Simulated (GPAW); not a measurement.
# BaO (Fm-3m) in GPAW: settings compared

One crystal, BaO, is run at these levels: PBEsol, RPBE; tasks: single point, electron localisation function.

All numbers are computed with GPAW 26.7.0; they aren't measurements. Logs are shortened: lines on timing, memory, paths and dates and some standing lists are left out, and cuts for length are marked. The log counts tension as positive stress, the text compression.

## 1. The structure

The structure is cubic, space group Fm-3m (No. 225). Conventional cell: a = 5.500 Å, b = 5.500 Å, c = 5.500 Å, α = 90.00°, β = 90.00°, γ = 90.00°. Ba (site symmetry m-3m) is surrounded by 6 O at 2.75 Å. O (site symmetry m-3m) has 6 Ba at 2.75 Å as nearest neighbours.

## 2. Single point, PBEsol

run.py reads:

```python
from ase import Atoms
from ase.dft.bandgap import bandgap
from ase.io import write
from ase.units import GPa
from gpaw import GPAW, PW, setup_paths

setup_paths.insert(0, '.')

atoms = Atoms(['Ba', 'O'],
              cell=[[0.0, 2.75, 2.75],
                    [2.75, 0.0, 2.75],
                    [2.75, 2.75, 0.0]],
              scaled_positions=[[0.0, 0.0, 0.0],
                                [0.5, 0.5, 0.5]],
              pbc=True)

calc = GPAW(mode=PW(550),
            xc='PBEsol',
            kpts={'size': (7, 7, 7), 'gamma': True},
            occupations={'name': 'fermi-dirac', 'width': 0.05},
            nbands=16,
            maxiter=120,
            txt='gpaw.txt')
atoms.calc = calc
energy = atoms.get_potential_energy()
forces = atoms.get_forces()
stress = atoms.get_stress()
calc.write('gs.gpw')
write('result.traj', atoms)
print(f'Energy: {energy:.6f} eV')
print('Forces (eV/A):')
print(forces.round(4))
print('Stress (GPa):', (stress / GPa).round(3))
print('Fermi level:', round(calc.get_fermi_level(), 4), 'eV')
print(f'Gap: {bandgap(calc)[0]:.4f} eV, direct: {bandgap(calc, direct=True)[0]:.4f} eV')
```

Potentials or basis: PAW data sets generated in the run's folder for this functional, pw.

Launch:

```
$ gpaw-setup -f PBEsol Ba O
$ OMP_NUM_THREADS=1 python run.py
```

gpaw.txt:

```text
__  _  _
 | _ |_)|_||  |
 |__||  | ||/\| - 26.7.0

Input parameters:
  mode=PW(ecut=550.0),
  kpts=MonkhorstPack(size=(7, 7, 7), gamma=True),
  maxiter=120,
  nbands=16,
  occupations=Occupations(name='fermi-dirac', width=0.05),
  xc=XC(name='PBEsol')

Diagonalizing LCAO Hamiltonian
Converting LCAO to pw mode

                O

       Ba

Atoms  # Å, Bohr magnetons
|   | symbol |        x |        y |        z |    initial magnetic moments |
|---|--------|----------|----------|----------|-----------------------------|
| 0 |     Ba | 0.000000 | 0.000000 | 0.000000 | ( 0.0000,  0.0000,  0.0000) |
| 1 |      O | 2.750000 | 2.750000 | 2.750000 | ( 0.0000,  0.0000,  0.0000) |

Unit cell  # Å
| periodic |        x |        y |        z |  lengths |    angles |
|----------|----------|----------|----------|----------|-----------|
|      yes | 0.000000 | 2.750000 | 2.750000 | 3.889087 | 60.000000 |
|      yes | 2.750000 | 0.000000 | 2.750000 | 3.889087 | 60.000000 |
|      yes | 2.750000 | 2.750000 | 0.000000 | 3.889087 | 60.000000 |

Number of symmetries: 48
Symmetry operations  # r_c * U_cc + t_c -> r_c
|    | kind |            matrix            |
|----|------|------------------------------|
|  0 |  σ   |  1, 0, 0,  1, 0,-1,  1,-1, 0 |
|  1 |  C2  |  1, 0, 0,  1,-1, 0,  1, 0,-1 |
|  2 |  E   |  1, 0, 0,  0, 1, 0,  0, 0, 1 |
|  3 |  σ   |  1, 0, 0,  0, 0, 1,  0, 1, 0 |
|  4 |  C4  |  1, 0,-1,  1, 0, 0,  1,-1, 0 |
|  5 |  S6  |  1, 0,-1,  1,-1, 0,  1, 0, 0 |
|  6 |  σ   |  1, 0,-1,  0, 1,-1,  0, 0,-1 |
|  7 |  C3  |  1, 0,-1,  0, 0,-1,  0, 1,-1 |
|  8 |  S6  |  1,-1, 0,  1, 0, 0,  1, 0,-1 |
|  9 |  C4  |  1,-1, 0,  1, 0,-1,  1, 0, 0 |
| 10 |  C3  |  1,-1, 0,  0,-1, 1,  0,-1, 0 |
| 11 |  σ   |  1,-1, 0,  0,-1, 0,  0,-1, 1 |
| 12 |  σ   |  0, 1, 0,  1, 0, 0,  0, 0, 1 |
| 13 |  C4  |  0, 1, 0,  0, 1,-1, -1, 1, 0 |
| 14 |  C3  |  0, 1, 0,  0, 0, 1,  1, 0, 0 |
| 15 |  S6  |  0, 1, 0, -1, 1, 0,  0, 1,-1 |
| 16 |  C2  |  0, 1,-1,  1, 0,-1,  0, 0,-1 |
| 17 |  σ   |  0, 1,-1,  0, 1, 0, -1, 1, 0 |
| 18 |  S4  |  0, 1,-1,  0, 0,-1,  1, 0,-1 |
| 19 |  C4  |  0, 1,-1, -1, 1, 0,  0, 1, 0 |
| 20 |  C3  |  0, 0, 1,  1, 0, 0,  0, 1, 0 |
| 21 |  σ   |  0, 0, 1,  0, 1, 0,  1, 0, 0 |
| 22 |  S6  |  0, 0, 1,  0,-1, 1, -1, 0, 1 |
| 23 |  C4  |  0, 0, 1, -1, 0, 1,  0,-1, 1 |
| 24 |  S4  |  0, 0,-1,  1, 0,-1,  0, 1,-1 |
| 25 |  C3  |  0, 0,-1,  0, 1,-1,  1, 0,-1 |
| 26 |  C2  |  0, 0,-1,  0,-1, 0, -1, 0, 0 |
| 27 |  S6  |  0, 0,-1, -1, 0, 0,  0,-1, 0 |
| 28 |  S4  |  0,-1, 1,  1,-1, 0,  0,-1, 0 |
| 29 |  C4  |  0,-1, 1,  0, 0, 1, -1, 0, 1 |
| 30 |  C2  |  0,-1, 1,  0,-1, 0,  1,-1, 0 |
| 31 |  σ   |  0,-1, 1, -1, 0, 1,  0, 0, 1 |
| 32 |  C3  |  0,-1, 0,  1,-1, 0,  0,-1, 1 |
| 33 |  S6  |  0,-1, 0,  0, 0,-1, -1, 0, 0 |
| 34 |  S4  |  0,-1, 0,  0,-1, 1,  1,-1, 0 |
| 35 |  C2  |  0,-1, 0, -1, 0, 0,  0, 0,-1 |
| 36 |  C2  | -1, 1, 0,  0, 1, 0,  0, 1,-1 |
| 37 |  S6  | -1, 1, 0,  0, 1,-1,  0, 1, 0 |
| 38 |  S4  | -1, 1, 0, -1, 0, 1, -1, 0, 0 |
| 39 |  C3  | -1, 1, 0, -1, 0, 0, -1, 0, 1 |
| 40 |  S6  | -1, 0, 1,  0, 0, 1,  0,-1, 1 |
| 41 |  C2  | -1, 0, 1,  0,-1, 1,  0, 0, 1 |
| 42 |  C3  | -1, 0, 1, -1, 1, 0, -1, 0, 0 |
| 43 |  S4  | -1, 0, 1, -1, 0, 0, -1, 1, 0 |
| 44 |  C2  | -1, 0, 0,  0, 0,-1,  0,-1, 0 |
| 45 |  i   | -1, 0, 0,  0,-1, 0,  0, 0,-1 |
| 46 |  σ   | -1, 0, 0, -1, 1, 0, -1, 0, 1 |
| 47 |  C2  | -1, 0, 0, -1, 0, 1, -1, 1, 0 |

BZ-sampling:
  Number of BZ points: 343
  Number of IBZ points: 20

  Monkhorst-Pack size: [7, 7, 7]
  Monkhorst-Pack shift: [0, 0, 0]

K-points  # in reciprocal-cell coordinates
|     |                                coordinates |     weight |
|-----|--------------------------------------------|------------|
|   0 | (  0.00000000,   0.00000000,   0.00000000) | 0.00291545 |
|   1 | (  0.14285714,   0.14285714,   0.00000000) | 0.01749271 |
|   2 | (  0.14285714,   0.14285714,   0.14285714) | 0.02332362 |
|   3 | (  0.28571429,   0.14285714,   0.14285714) | 0.03498542 |
|   4 | (  0.28571429,   0.28571429,   0.00000000) | 0.01749271 |
|   5 | (  0.28571429,   0.28571429,   0.14285714) | 0.06997085 |
|   6 | (  0.28571429,   0.28571429,   0.28571429) | 0.02332362 |
|   7 | (  0.42857143,  -0.28571429,  -0.28571429) | 0.03498542 |
|   8 | (  0.42857143,   0.28571429,  -0.42857143) | 0.13994169 |
|   9 | (  0.42857143,   0.28571429,  -0.28571429) | 0.06997085 |
| ... |                                            |            |
|  19 | (  0.42857143,   0.42857143,   0.42857143) | 0.02332362 |

Plane wave coefficients: 1243
Cutoff: 550.0 eV

Spin-components: 1 (collinear spins)
Bands:           16
Projectors:      11
Spin-degeneracy: 2
Datatype:        complex128

Parallelization:
  kpt:    1
  domain: 1
  band:   1

Density:
  Valence electrons: 16.0
  Components: 1
  Grid points: [24 24 24]
  Charge: 0.0  # |e|

Potential:
  Grid points: [24 24 24]

species:
  Ba:
    name:    Barium
    Z:       56.0
    valence: 10
    core:    46
    charge:  0.0  # [|e|]
    compensation charges:
      type: gauss
      rc: 0.37  # [Å]
      lmax: 2
    cutoffs:
      filter: 2.06  # [Å]
      core: 2.33  # [Å]
    projectors
    | kind |    occ | energy [eV] | rcut [Å] |
    |------|--------|-------------|----------|
    |   5s |  2.000 |     -33.673 |    1.164 |
    |   6s |  2.000 |      -3.245 |    1.164 |
    |   5p |  6.000 |     -18.749 |    1.164 |
    |    p |        |       0.000 |    1.164 |
    |    d |        |       0.000 |    1.164 |
    |    d |        |      27.211 |    1.164 |

    Using partial waves for Ba as LCAO basis

  O:
    name:    Oxygen
    Z:       8.0
    valence: 6
    core:    2
    charge:  0.0  # [|e|]
    compensation charges:
      type: gauss
      rc: 0.21  # [Å]
      lmax: 2
    cutoffs:
      filter: 1.17  # [Å]
      core: 0.83  # [Å]
    projectors
    | kind |    occ | energy [eV] | rcut [Å] |
    |------|--------|-------------|----------|
    |   2s |  2.000 |     -23.808 |    0.688 |
    |   2p |  4.000 |      -8.972 |    0.598 |
    |    s |        |       3.404 |    0.688 |
    |    p |        |      18.239 |    0.598 |
    |    d |        |       0.000 |    0.619 |

    Using partial waves for O as LCAO basis

Reference energy: -223224.694963  # eV

eigensolver:
  PPCG
  Converge bands: occupied
  niter=2

density mixing:
  MSR1-Mixer
  Pratt-step length: 0.05
  Maximum mixing coefficient: 0.75
  Old densities: 10
  SVD Regularization: 0.005
  Good broyden scale: 1.0
  Trust region scale: 1.0
  Backstep threshold: 4.0
  History deletion threshold: 6.0
  Fourier metric: weight=20.0, sigma=0.015

occupation numbers:
  Fermi-Dirac:
    width: 0.0500  # eV

poisson solver:
  ecut: 4400.0  # eV

xc functional:
  name: PBEsol with 2 nearest neighbor stencil

convergence criteria:
- Maximum [total energy] change in last 3 cyles: 0.0005 eV / valence electron
- Maximum integral of absolute [dens]ity change: 0.0001 electrons / valence electron
- Maximum integral of absolute [eigenst]ate change: 4e-08 eV^2 / valence electron
maximum number of iterations: 120

SCF iterations
|iter     | |      energy | eigst |  dens |
|---------|-|-------------|-------|-------|
|iter:   1| |  -14.112283 | +0.24 |       |
|iter:   2| |  -13.590911 | -2.01 | -0.90 |
|iter:   3| |  -12.466019 | -1.43 | -0.97 |
|iter:   4| |  -12.424666 | -2.48 | -1.40 |
|iter:   5| |  -12.418179 | -3.23 | -1.64 |
|iter:   6| |  -12.417454c| -4.38 | -2.39 |
|iter:   7| |  -12.417550c| -4.88 | -2.81 |
|iter:   8| |  -12.417547c| -6.55 | -3.49 |
|iter:   9| |  -12.417547c| -7.44c| -4.13c|

Converged in 9 steps
Energy contributions relative to reference atoms: (reference = -223224.694963)

Energy contributions:
  Kinetic:          12.830521
  Coulomb:         -10.266787
  Zero:              0.053121
  External:          0.000000
  Xc:              -15.034402
  Entropy:          -0.000000
  Spinorbit:         0.000000
  ----------------------------
  Free energy:     -12.417547
  Extrapolated:    -12.417547

dipole moment: (-33.242517, -33.242517, -33.242517)  # |e|*Ang

Fermi level: 8.136
Eigenvalues  # (at kpt = [0.000, 0.000, 0.000])
| band index |      eig [eV] | occ [0-2] |
|------------|---------------|-----------|
|          0 |       -18.600 |     2.000 |
|          1 |        -7.777 |     2.000 |
|          2 |        -3.079 |     2.000 |
|          3 |        -3.079 |     2.000 |
|          4 |        -3.079 |     2.000 |
|          5 |         6.767 |     2.000 |
|          6 |         6.767 |     2.000 |
|          7 |         6.767 |     2.000 |
|          8 |        10.684 |     0.000 |
|          9 |        11.846 |     0.000 |
|         10 |        11.846 |     0.000 |
|         11 |        11.846 |     0.000 |
|         12 |        14.186 |     0.000 |
|         13 |        14.186 |     0.000 |
|         14 |        16.696 |     0.000 |
|         15 |        25.741 |     0.000 |

Gap: 1.955 eV
Transition (v -> c):
  (s=0, k=15, n=7, [0.43, 0.43, -0.14]) -> (s=0, k=16, n=8, [0.43, 0.43, 0.00])
Direct/indirect transitions are different
Direct gap: 2.140 eV
Transition at: (s=0, k=16, n=7, [0.43, 0.43, 0.00])

Forces  # eV/Ang
|        x |        y |       z |
|----------|----------|---------|
| -0.00000 |  0.00000 | 0.00000 |  # Ba   0
| -0.00000 | -0.00000 | 0.00000 |  # O    1

Stress tensor  # eV/Ang^3
|         x |         y |         z |
|-----------|-----------|-----------|
|  0.021976 | -0.000000 | -0.000000 |
| -0.000000 |  0.021976 | -0.000000 |
| -0.000000 | -0.000000 |  0.021976 |

# Writing to gs.gpw (mode='')
```

It took 15 s on 1 thread of Arm Neoverse V1, shared host; peak memory 0.14 GiB.

These settings aren't checked as converged: the numbers below hold their error.

What came out:

```
Free energy            : -12.4175 eV
Pressure               : -3.5 GPa
Band gap on the k mesh : 1.96 eV, indirect (least direct gap 2.14 eV)
```

Caveat: the cutoff is short for stress and forces, so pressures can be off by a GPa or more; spin-orbit coupling is left out, which moves the levels of the heavy elements; an odd mesh through Γ misses points on the zone boundary, where band edges often lie.

## 3. Electron localisation function, RPBE

run.py reads:

```python
from ase.dft.bandgap import bandgap
from ase.io import read, write
from ase.units import Bohr, GPa
from gpaw import GPAW, PW
from gpaw.elf import elf_from_dft_calculation

atoms = read('BaO.xyz')

calc = GPAW(mode=PW(680),
            xc='RPBE',
            kpts={'size': (4, 4, 4), 'gamma': True},
            occupations={'name': 'fermi-dirac', 'width': 0.01},
            nbands=16,
            convergence={'density': 1e-05, 'energy': 1e-05},
            maxiter=150,
            txt='gpaw.txt')
atoms.calc = calc
energy = atoms.get_potential_energy()
forces = atoms.get_forces()
stress = atoms.get_stress()
calc.write('gs.gpw')
write('result.traj', atoms)
print(f'Energy: {energy:.6f} eV')
print('Forces (eV/A):')
print(forces.round(4))
print('Stress (GPa):', (stress / GPa).round(3))
print('Fermi level:', round(calc.get_fermi_level(), 4), 'eV')
print(f'Gap: {bandgap(calc)[0]:.4f} eV, direct: {bandgap(calc, direct=True)[0]:.4f} eV')

# fields on the real-space grid
write('density.cube', atoms, data=calc.get_pseudo_density() * Bohr**3)
write('potential.cube', atoms, data=calc.get_electrostatic_potential())
write('elf.cube', atoms, data=elf_from_dft_calculation(calc).data)
```

BaO.xyz reads:

```xyz
2
Lattice="0.0000000000 2.7500000000 2.7500000000 2.7500000000 0.0000000000 2.7500000000 2.7500000000 2.7500000000 0.0000000000" Properties=species:S:1:pos:R:3 pbc="T T T"
Ba     0.0000000000      0.0000000000      0.0000000000
O      2.7500000000      2.7500000000      2.7500000000
```

Potentials or basis: the program's PAW data sets (release 1.2.1) made for this functional, pw.

Launch:

```
$ OMP_NUM_THREADS=1 python run.py
```

Run time: 5.8 s. Hardware: 1 thread of Arm Neoverse V2, shared host; peak memory 0.14 GiB.

Results (log left out):

| Quantity | Value |
| --- | --- |
| Free energy | -11.2570 eV |
| Pressure | 6.2 GPa |
| Band gap on the k mesh | 2.04 eV, direct |

Levels at points of the mesh, in eV from the valence-band top:
```
           k point  band 6  band 7  band 8  band 9  band 10  band 11
(0.00, 0.00, 0.00)   -0.42   -0.42   -0.42    3.85     4.73     4.73
(0.50, 0.50, 0.00)   -0.20   -0.20    0.00    2.04     6.10     8.95
(0.50, 0.50, 0.50)   -2.02   -1.56   -1.56    5.05     7.24     7.24
```

Caveat: the k mesh is coarse (spacing up to 0.49 Å⁻¹), so the values aren't converged; the cutoff is short for stress and forces, so pressures can be off by a GPa or more; spin-orbit coupling is left out, which moves the levels of the heavy elements.
